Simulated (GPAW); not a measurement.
**SiRu in GPAW: convergence with smearing width (eV)**

Input of the first run (smearing width (eV) 0.5); the others differ in this setting and in those tied to it:

The input run.py:

```python
from ase.dft.bandgap import bandgap
from ase.io import read, write
from ase.units import GPa
from gpaw import GPAW, PW

atoms = read('POSCAR')

calc = GPAW(mode=PW(600),
            xc='RPBE',
            kpts={'size': (9, 9, 9), 'gamma': True},
            occupations={'name': 'fermi-dirac', 'width': 0.5},
            nbands=20,
            convergence={'density': 1e-05, 'energy': 1e-05},
            maxiter=100,
            txt='gpaw.txt')
atoms.calc = calc
energy = atoms.get_potential_energy()
forces = atoms.get_forces()
stress = atoms.get_stress()
calc.write('gs.gpw')
write('result.traj', atoms)
print(f'Energy: {energy:.6f} eV')
print('Forces (eV/A):')
print(forces.round(4))
print('Stress (GPa):', (stress / GPa).round(3))
print('Fermi level:', round(calc.get_fermi_level(), 4), 'eV')
print(f'Gap: {bandgap(calc)[0]:.4f} eV, direct: {bandgap(calc, direct=True)[0]:.4f} eV')
```

File POSCAR:

```
SiRu
1.0
    2.9161240700      0.0000000000      0.0000000000
    0.0000000000      2.9161240700      0.0000000000
    0.0000000000      0.0000000000      2.9161240700
Ru Si
1 1
Direct
    0.0000000000      0.0000000000      0.0000000000
    0.5000000000      0.5000000000      0.5000000000
```

Potentials or basis: the program's PAW data sets (release 1.2.1) made for this functional, pw.

Launch:

```console
$ OMP_NUM_THREADS=1 python run.py
```

The cell comes from a database or a generator and needn't be the stable form of this composition.

Hardware: 1 thread of Arm Neoverse V1 (shared host).

```tsv
smearing width (eV)	energy less the tightest run, at zero smearing (meV/atom)	pressure (GPa)	SCF cycles	CPU time (s)	peak memory (GiB)
0.5	41.81	14.77	10	15	0.14
0.3	10.24	11.57	10	14	0.14
0.2	2.08	10.85	10	14	0.14
0.15	0.09	10.69	10	14	0.14
0.1	-0.47	10.65	10	15	0.14
0.05	-0.28	10.68	10	14	0.14
0.025	-0.14	10.69	10	14	0.14
0.01	0.00	10.69	10	14	0.14
```

Against the tightest run, the energy stays within 1 meV/atom from 0.15 on; the pressure stays within 0.1 GPa from 0.15 on. Narrower smearing needs a denser k mesh, so at a fixed mesh the narrowest width isn't the most accurate. The tightest run that finished is the yardstick and may itself not be fully converged.
